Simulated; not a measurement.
Runs of the program on CdI2. It takes space group P-3m1 (No. 164, trigonal). The conventional cell has a = 4.244 Å, b = 4.244 Å, c = 6.859 Å, α = 90.00°, β = 90.00°, γ = 120.00°. I (site symmetry 3m) is surrounded by 3 Cd at 2.99 Å. Cd (site symmetry -3m) is surrounded by 6 I at 2.99 Å.

| task | level | cutoff (eV) | points for each segment of the path | gap on the mesh (eV) | pressure (GPa) | V0 of scaled cells (Å³/atom) | B0 (GPa) | largest force (eV/Å) |
| --- | --- | --- | --- | --- | --- | --- | --- | --- |
| band structure | r2SCAN | 500 | 14 | (a) | 1.1 | - | - | (c) |
| equation of state | LDA | 420 | - | - | - | 33.85 | 40 | - |
| equation of state | r2SCAN | 500 | - | - | - | 36.78 | 34 | - |
| band structure | PBEsol | 420 | 14 | 2.34 | -0.4 | - | - | 0.10 |
| band structure | LDA | 420 | 14 | 2.21 | -1.8 | - | - | 0.22 |
| equation of state | PBEsol | 420 | - | - | - | (b) | 35 | - |

Alike in all rows: potentials or basis built-in PAW; no spin polarisation; cell as given; k mesh 7 × 7 × 4; smearing fermi-dirac 0.05 eV.

Problem. Estimate the missing entries.

Solution. (a) 2.87; (b) 35.24; (c) 0.05.

Caveats: spin-orbit coupling is left out, which moves the levels of the heavy elements (some runs); the PAW data sets come from PBE, with cores solved anew for the run's functional, which leaves a small shift of forces and pressure (some runs); the cell was scaled at fixed shape and fractional positions, which overstates the stiffness of a crystal with free parameters, most of all of layers and chains (some runs); this functional lacks dispersion, which binds the layers, so the pressure and a relaxed spacing across them are unreliable (some runs); the PAW data sets were made with another functional, which shifts forces and pressure a little (some runs).

A k mesh can miss the band edges, and the runs leave out spin-orbit coupling on Cd, I.

Runs at the PBE level aren't shown here.

Wall time of the runs with 3 atoms in the input: PBEsol band structure, 11 s on 2 threads; LDA band structure, 20 s on one thread; PBEsol equation of state, 27 s on 2 threads; LDA equation of state, 28 s on 2 threads; r2SCAN band structure, 30 s on 2 threads; r2SCAN equation of state, 56 s on 2 threads. They ran on Intel Xeon at 2.3 GHz or Intel Xeon at 2.7 GHz. The times give a sense of scale, and aren't a controlled comparison. The hosts were shared, and the program was a development build.
